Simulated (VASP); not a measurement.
A run of VASP 6.6.1:

The input INCAR:

```
SYSTEM = RbCl
PREC = Accurate
ENCUT = 520
EDIFF = 1E-6
ISMEAR = 0
SIGMA = 0.02
LREAL = .False.
LASPH = .True.
NELM = 100
ALGO = Fast
ISIF = 2
LWAVE = .False.
LCHARG = .False.
GGA = PS
NBANDS = 15
```

The input KPOINTS:

```
Automatic mesh
0
Gamma
  6 6 6
  0 0 0
```

POSCAR

```
RbCl
1.0
    3.8864203870      0.0000000000      0.0000000000
    0.0000000000      3.8864203870      0.0000000000
    0.0000000000      0.0000000000      3.8864203870
Rb Cl
1 1
Direct
    0.0000000000      0.0000000000      0.0000000000
    0.5000000000      0.5000000000      0.5000000000
```

Potentials or basis: VASP PAW PBE potentials, release 64 (Rb_sv, Cl).

Command:

```sh
$ cat potpaw_PBE.64/Rb_sv/POTCAR potpaw_PBE.64/Cl/POTCAR > POTCAR
$ mpirun -np 1 vasp_std > vasp.out
```

Hardware: 1 thread of Intel(R) Xeon(R) Platinum 8375C CPU @ 2.90GHz (Ice Lake) (shared host).

Estimate the wall time of this run.

Wall time 18 s on 1 thread of Intel(R) Xeon(R) Platinum 8375C CPU @ 2.90GHz (Ice Lake), on a shared host, peak memory 0.17 GiB. Counts: scf iterations 14, k points 20.
